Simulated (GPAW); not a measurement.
# In2Ag (I4/mcm) in GPAW: notebook

Aim: see how the results for In2Ag move with the level of theory and the settings. Levels: PBEsol, LDA. Tasks: band structure.

Program: GPAW 26.7.0. These are calculated values, not measurements. Logs are shortened: lines on timing, memory, paths and dates and some standing lists are left out, and cuts for length are marked. The log counts tension as positive stress, the text compression.

## (1) Starting point

Symmetry: I4/mcm, No. 140, tetragonal system. Conventional cell: a = 6.869 Å, b = 6.869 Å, c = 5.604 Å, α = 90.00°, β = 90.00°, γ = 90.00°. In (site symmetry m2m) has 4 Ag at 2.94 Å and 3 In at 3.07 to 3.32 Å as nearest neighbours. Ag (site symmetry 422) is surrounded by 2 Ag at 2.80 Å and 8 In at 2.94 Å.

## (2) Band structure, PBEsol

Input file run.py:

```python
from ase import Atoms
from ase.dft.bandgap import bandgap
from ase.io import write
from ase.units import GPa
from gpaw import GPAW, PW, setup_paths

setup_paths.insert(0, '.')

atoms = Atoms(['In', 'In', 'In', 'In', 'Ag', 'Ag'],
              cell=[[-3.4345, 3.4345, 2.802],
                    [3.4345, -3.4345, 2.802],
                    [3.4345, 3.4345, -2.802]],
              scaled_positions=[[0.342, 0.158, 0.5],
                                [0.842, 0.342, 0.184],
                                [0.658, 0.842, 0.5],
                                [0.158, 0.658, 0.816],
                                [0.25, 0.25, 0.0],
                                [0.75, 0.75, 0.0]],
              pbc=True)

calc = GPAW(mode=PW(600),
            xc='PBEsol',
            kpts={'size': (4, 4, 4), 'gamma': True},
            occupations={'name': 'fermi-dirac', 'width': 0.05},
            nbands=67,
            convergence={'density': 1e-05, 'energy': 1e-05},
            maxiter=150,
            txt='gpaw.txt')
atoms.calc = calc
energy = atoms.get_potential_energy()
forces = atoms.get_forces()
stress = atoms.get_stress()
calc.write('gs.gpw')
write('result.traj', atoms)
print(f'Energy: {energy:.6f} eV')
print('Forces (eV/A):')
print(forces.round(4))
print('Stress (GPa):', (stress / GPa).round(3))
print('Fermi level:', round(calc.get_fermi_level(), 4), 'eV')
print(f'Gap: {bandgap(calc)[0]:.4f} eV, direct: {bandgap(calc, direct=True)[0]:.4f} eV')

path = atoms.cell.bandpath('GXMGZPNZ1M,XP', npoints=80, eps=1e-4)
bs_calc = calc.fixed_density(kpts=path, symmetry='off', nbands=97,
                             convergence={'bands': 'CBM+6.0', 'eigenstates': 1e-6}, txt='bands.txt')
bs = bs_calc.band_structure()
bs.write('bs.json')
print(f'Gap on the path: {bandgap(bs_calc)[0]:.4f} eV')
```

Potentials or basis: PAW data sets generated in the run's folder for this functional, pw.

The run is started by

```bash
> gpaw-setup -f PBEsol Ag In
> OMP_NUM_THREADS=1 python run.py
```

gpaw.txt:

```text
__  _  _
 | _ |_)|_||  |
 |__||  | ||/\| - 26.7.0

Input parameters:
  mode=PW(ecut=600.0),
  convergence={'density': 1e-05, 'energy': 1e-05},
  kpts=MonkhorstPack(size=(4, 4, 4), gamma=True),
  maxiter=150,
  nbands=67,
  occupations=Occupations(name='fermi-dirac', width=0.05),
  xc=XC(name='PBEsol')

Diagonalizing LCAO Hamiltonian
Converting LCAO to pw mode

         IAg
                 In

          Ag  In
                      In

Atoms  # Å, Bohr magnetons
|   | symbol |         x |        y |        z |    initial magnetic moments |
|---|--------|-----------|----------|----------|-----------------------------|
| 0 |     In |  1.085302 | 2.349198 | 0.000000 | ( 0.0000,  0.0000,  0.0000) |
| 1 |     In | -1.085302 | 2.349198 | 2.802000 | ( 0.0000,  0.0000,  0.0000) |
| 2 |     In |  2.349198 | 1.085302 | 2.802000 | ( 0.0000,  0.0000,  0.0000) |
| 3 |     In |  4.519802 | 1.085302 | 0.000000 | ( 0.0000,  0.0000,  0.0000) |
| 4 |     Ag |  0.000000 | 0.000000 | 1.401000 | ( 0.0000,  0.0000,  0.0000) |
| 5 |     Ag |  0.000000 | 0.000000 | 4.203000 | ( 0.0000,  0.0000,  0.0000) |

Unit cell  # Å
| periodic |         x |         y |         z |  lengths |     angles |
|----------|-----------|-----------|-----------|----------|------------|
|      yes | -3.434500 |  3.434500 |  2.802000 | 5.607387 | 104.459649 |
|      yes |  3.434500 | -3.434500 |  2.802000 | 5.607387 | 104.459649 |
|      yes |  3.434500 |  3.434500 | -2.802000 | 5.607387 | 120.039953 |

Number of symmetries: 8
Symmetry operations  # r_c * U_cc + t_c -> r_c
|   | kind |            matrix            |
|---|------|------------------------------|
| 0 |  C4  |  1, 1, 1,  0, 0,-1, -1, 0, 0 |
| 1 |  E   |  1, 0, 0,  0, 1, 0,  0, 0, 1 |
| 2 |  C2  |  0, 1, 0,  1, 0, 0, -1,-1,-1 |
| 3 |  S4  |  0, 0, 1, -1,-1,-1,  0, 1, 0 |
| 4 |  C4  |  0, 0,-1,  1, 1, 1,  0,-1, 0 |
| 5 |  σ   |  0,-1, 0, -1, 0, 0,  1, 1, 1 |
| 6 |  i   | -1, 0, 0,  0,-1, 0,  0, 0,-1 |
| 7 |  S4  | -1,-1,-1,  0, 0, 1,  1, 0, 0 |

BZ-sampling:
  Number of BZ points: 64
  Number of IBZ points: 14

  Monkhorst-Pack size: [4, 4, 4]
  Monkhorst-Pack shift: [0.125, 0.125, 0.125]

K-points  # in reciprocal-cell coordinates
|     |                                coordinates |     weight |
|-----|--------------------------------------------|------------|
|   0 | (  0.00000000,   0.00000000,   0.00000000) | 0.01562500 |
|   1 | (  0.25000000,  -0.25000000,   0.00000000) | 0.06250000 |
|   2 | (  0.25000000,  -0.25000000,   0.25000000) | 0.06250000 |
|   3 | (  0.25000000,   0.00000000,   0.00000000) | 0.12500000 |
|   4 | (  0.25000000,   0.25000000,  -0.25000000) | 0.03125000 |
|   5 | (  0.25000000,   0.25000000,   0.25000000) | 0.03125000 |
|   6 | (  0.50000000,   0.00000000,   0.25000000) | 0.12500000 |
|   7 | (  0.50000000,   0.00000000,   0.50000000) | 0.06250000 |
|   8 | (  0.50000000,   0.25000000,   0.00000000) | 0.12500000 |
|   9 | (  0.50000000,   0.25000000,   0.25000000) | 0.12500000 |
| ... |                                            |            |
|  13 | (  0.50000000,   0.50000000,   0.50000000) | 0.01562500 |

Plane wave coefficients: 4479
Cutoff: 600.0 eV

Spin-components: 1 (collinear spins)
Bands:           67
Projectors:      36
Spin-degeneracy: 2
Datatype:        complex128

Parallelization:
  kpt:    1
  domain: 1
  band:   1

Density:
  Valence electrons: 86.0
  Components: 1
  Grid points: [32 32 32]
  Charge: 0.0  # |e|

Potential:
  Grid points: [32 32 32]

species:
  In:
    name:    Indium
    Z:       49.0
    valence: 13
    core:    36
    charge:  0.0  # [|e|]
    compensation charges:
      type: gauss
      rc: 0.36  # [Å]
      lmax: 2
    cutoffs:
      filter: 2.09  # [Å]
      core: 2.48  # [Å]
    projectors
    | kind |    occ | energy [eV] | rcut [Å] |
    |------|--------|-------------|----------|
    |   5s |  2.000 |      -8.248 |    1.185 |
    |   5p |  1.000 |      -2.521 |    1.244 |
    |   4d | 10.000 |     -18.596 |    1.148 |
    |    s |        |      18.964 |    1.185 |
    |    p |        |      24.691 |    1.244 |
    |    d |        |       8.615 |    1.148 |

    Using partial waves for In as LCAO basis

  Ag:
    name:    Silver
    Z:       47.0
    valence: 17
    core:    30
    charge:  0.0  # [|e|]
    compensation charges:
      type: gauss
      rc: 0.40  # [Å]
      lmax: 2
    cutoffs:
      filter: 2.35  # [Å]
      core: 2.19  # [Å]
    projectors
    | kind |    occ | energy [eV] | rcut [Å] |
    |------|--------|-------------|----------|
    |   5s |  1.000 |      -4.417 |    1.286 |
    |   4p |  6.000 |     -58.524 |    1.328 |
    |   5p |  0.000 |      -0.670 |    1.328 |
    |   4d | 10.000 |      -7.455 |    1.180 |
    |    s |        |      22.795 |    1.286 |
    |    d |        |      19.756 |    1.180 |

    Using partial waves for Ag as LCAO basis

Reference energy: -928668.372045  # eV

eigensolver:
  PPCG
  Converge bands: occupied
  niter=2

density mixing:
  MSR1-Mixer
  Pratt-step length: 0.05
  Maximum mixing coefficient: 0.75
  Old densities: 10
  SVD Regularization: 0.005
  Good broyden scale: 1.0
  Trust region scale: 1.0
  Backstep threshold: 4.0
  History deletion threshold: 6.0
  Fourier metric: weight=20.0, sigma=0.015

occupation numbers:
  Fermi-Dirac:
    width: 0.0500  # eV

poisson solver:
  ecut: 4800.0  # eV

xc functional:
  name: PBEsol with 2 nearest neighbor stencil

convergence criteria:
[... 6 lines left out ...]
|iter     | |      energy | eigst |  dens |
|---------|-|-------------|-------|-------|
|iter:   1| |  -21.081709 | +0.02 |       |
|iter:   2| |  -20.692888 | -1.90 | -1.33 |
|iter:   3| |  -19.835016 | -2.21 | -1.38 |
|iter:   4| |  -19.794993 | -3.19 | -1.80 |
|iter:   5| |  -19.784227 | -3.61 | -2.10 |
|iter:   6| |  -19.783987 | -4.71 | -3.02 |
|iter:   7| |  -19.784003c| -5.64 | -3.82 |
|iter:   8| |  -19.784008c| -6.48 | -4.21 |
|iter:   9| |  -19.784008c| -7.19 | -4.70 |
|iter:  10| |  -19.784008c| -7.57c| -5.12c|

Converged in 10 steps
Energy contributions relative to reference atoms: (reference = -928668.372045)

Energy contributions:
  Kinetic:          34.424718
  Coulomb:         -32.581956
  Zero:              1.037800
  External:          0.000000
  Xc:              -22.644448
  Entropy:          -0.040245
  Spinorbit:         0.000000
  ----------------------------
  Free energy:     -19.804131
  Extrapolated:    -19.784008

dipole moment: (-21.650651, -21.650651, 17.663451)  # |e|*Ang

Fermi level: 7.686
Eigenvalues  # (at kpt = [0.000, 0.000, 0.000])
| band index |      eig [eV] | occ [0-2] |
|------------|---------------|-----------|
|          0 |       -48.467 |     2.000 |
|        ... |               |           |
|         37 |         5.149 |     2.000 |
|         38 |         5.149 |     2.000 |
|         39 |         5.568 |     2.000 |
|         40 |         6.402 |     2.000 |
|         41 |         6.807 |     2.000 |
|         42 |         7.091 |     2.000 |
[... 8 lines left out ...]
|         51 |        13.161 |     0.000 |
|         52 |        13.161 |     0.000 |
|        ... |               |           |
|         66 |        22.857 |     0.000 |

No gap
No difference between direct/indirect transitions

Forces  # eV/Ang
|        x |        y |        z |
|----------|----------|----------|
| -0.06857 |  0.06859 | -0.00000 |  # In   0
|  0.06859 |  0.06857 | -0.00000 |  # In   1
|  0.06857 | -0.06859 |  0.00000 |  # In   2
| -0.06859 | -0.06857 |  0.00000 |  # In   3
| -0.00000 |  0.00000 |  0.00005 |  # Ag   4
| -0.00000 |  0.00000 | -0.00005 |  # Ag   5

Stress tensor  # eV/Ang^3
|         x |         y |         z |
|-----------|-----------|-----------|
|  0.010077 |  0.000000 | -0.000000 |
|  0.000000 |  0.010077 | -0.000000 |
| -0.000000 | -0.000000 | -0.007540 |

# Writing to gs.gpw (mode='')
```

Wall time 4.7 min (1 thread of Intel Xeon Platinum 8375C at 2.90GHz (Ice Lake), shared host); peak memory 0.98 GiB.

What came out:

```
Free energy             : -19.8041 eV
Pressure                : -0.7 GPa
Largest force           : 0.097 eV/Å
Band gap along the path : none (metal or under the smearing width)
```

Forces in eV/Å, atoms in the order of the input:
```
In  -0.069  0.069  0.000
In   0.069  0.069  0.000
In   0.069 -0.069  0.000
In  -0.069 -0.069  0.000
Ag   0.000  0.000  0.000
Ag   0.000  0.000  0.000
```

Stress tensor (GPa, compression positive):
```
-1.61  0.00  0.00
 0.00 -1.61  0.00
 0.00  0.00  1.21
```

Levels at the corners of the path, in eV from the Fermi level:
```csv
point,band 40,band 41,band 42,band 43,band 44,band 45
Γ,-2.12,-1.28,-0.88,-0.59,-0.59,-0.37
X,-2.27,-2.04,-0.85,-0.75,-0.34,0.61
M,-4.36,-3.99,-2.04,1.89,2.49,3.49
Γ,-2.12,-1.28,-0.88,-0.59,-0.59,-0.37
Z,-4.33,-3.95,-1.26,1.18,1.79,2.00
P,-4.60,0.32,0.32,0.91,0.91,1.24
N,-3.12,-2.73,-2.73,0.40,0.40,2.98
Z1,-4.33,-3.95,-1.26,1.18,1.79,2.00
M,-4.36,-3.99,-2.04,1.89,2.49,3.49
X,-2.27,-2.04,-0.85,-0.75,-0.34,0.61
P,-4.60,0.32,0.32,0.91,0.91,1.24
```

Caveat: the k mesh is coarse (spacing up to 0.36 Å⁻¹), so the values aren't converged; spin-orbit coupling is left out, which moves the levels of the heavy elements.

## (3) Band structure, LDA

run.py: that of step 2 with these lines changed.

```diff
@@ -4,5 +4,3 @@
 from ase.units import GPa
-from gpaw import GPAW, PW, setup_paths
-
-setup_paths.insert(0, '.')
+from gpaw import GPAW, PW
 
@@ -21,3 +19,3 @@
 calc = GPAW(mode=PW(600),
-            xc='PBEsol',
+            xc='LDA',
             kpts={'size': (4, 4, 4), 'gamma': True},
```

Potentials or basis: the program's PAW data sets (release 1.2.1) made for this functional, pw.

The run is started by

```bash
> OMP_NUM_THREADS=1 python run.py
```

Wall time 4.7 min (1 thread of Intel Xeon Platinum 8375C at 2.90GHz (Ice Lake), shared host); peak memory 0.98 GiB.

Results (log left out):

```yaml
Free_energy: -21.7592 eV
Pressure: -3.2 GPa
Largest_force: 0.070 eV/Å
Band_gap_along_the_path: none (metal or under the smearing width)
```

Forces in eV/Å, atoms in the order of the input:
```
In  -0.049  0.049  0.000
In   0.049  0.049  0.000
In   0.049 -0.049  0.000
In  -0.049 -0.049  0.000
Ag   0.000  0.000  0.000
Ag   0.000  0.000  0.000
```

Stress tensor (GPa, compression positive):
```
-4.23  0.00  0.00
 0.00 -4.23  0.00
 0.00  0.00 -1.03
```

Levels at the corners of the path, in eV from the Fermi level:
```
point  band 40  band 41  band 42  band 43  band 44  band 45
    Γ    -2.18    -1.27    -0.84    -0.54    -0.54    -0.31
    X    -2.32    -1.98    -0.81    -0.70    -0.31     0.62
    M    -4.33    -3.97    -2.00     1.85     2.49     3.52
    Γ    -2.18    -1.27    -0.84    -0.54    -0.54    -0.31
    Z    -4.31    -3.92    -1.23     1.16     1.80     2.03
    P    -4.57     0.33     0.33     0.85     0.85     1.28
    N    -3.13    -2.69    -2.69     0.43     0.43     2.94
   Z1    -4.31    -3.92    -1.23     1.16     1.80     2.03
    M    -4.33    -3.97    -2.00     1.85     2.49     3.52
    X    -2.32    -1.98    -0.81    -0.70    -0.31     0.62
    P    -4.57     0.33     0.33     0.85     0.85     1.28
```

Caveat: the k mesh is coarse (spacing up to 0.36 Å⁻¹), so the values aren't converged; spin-orbit coupling is left out, which moves the levels of the heavy elements.

## (4) The reference run

An earlier run on the cell as given: functional PBEsol; potentials or basis PAW data sets generated in the run's folder for this functional; cutoff 600 eV; basis pw; k mesh 6 × 6 × 6; occupations fermi-dirac, width 0.05 eV; no spin polarisation.

- Pressure: -1.2 GPa
- Largest force: 0.161 eV/Å
- Band gap on the k mesh: none (metal or under the smearing width)

## (5) Overview

```csv
task,level,potentials or basis,k mesh,band path,band points,mesh quality,pressure (GPa),largest force (eV/Å)
band structure,PBEsol,"PAW data sets generated in the run's folder for this functional, pw",4 × 4 × 4,"GXMGZPNZ1M,XP",80,coarse,-0.7,0.10
band structure,LDA,"the program's PAW data sets (release 1.2.1) made for this functional, pw",4 × 4 × 4,"GXMGZPNZ1M,XP",80,coarse,-3.2,0.07
single point,PBEsol,"PAW data sets generated in the run's folder for this functional, pw",6 × 6 × 6,-,-,not flagged,-1.2,0.16
```

Alike in all rows: no spin polarisation; cell as given; cutoff (eV) 600; smearing fermi-dirac 0.05 eV.

Caveats: some runs use coarse meshes; spin-orbit coupling is left out, which moves the levels of the heavy elements (some runs).

Absolute energies hang on the potentials; compare differences alone.
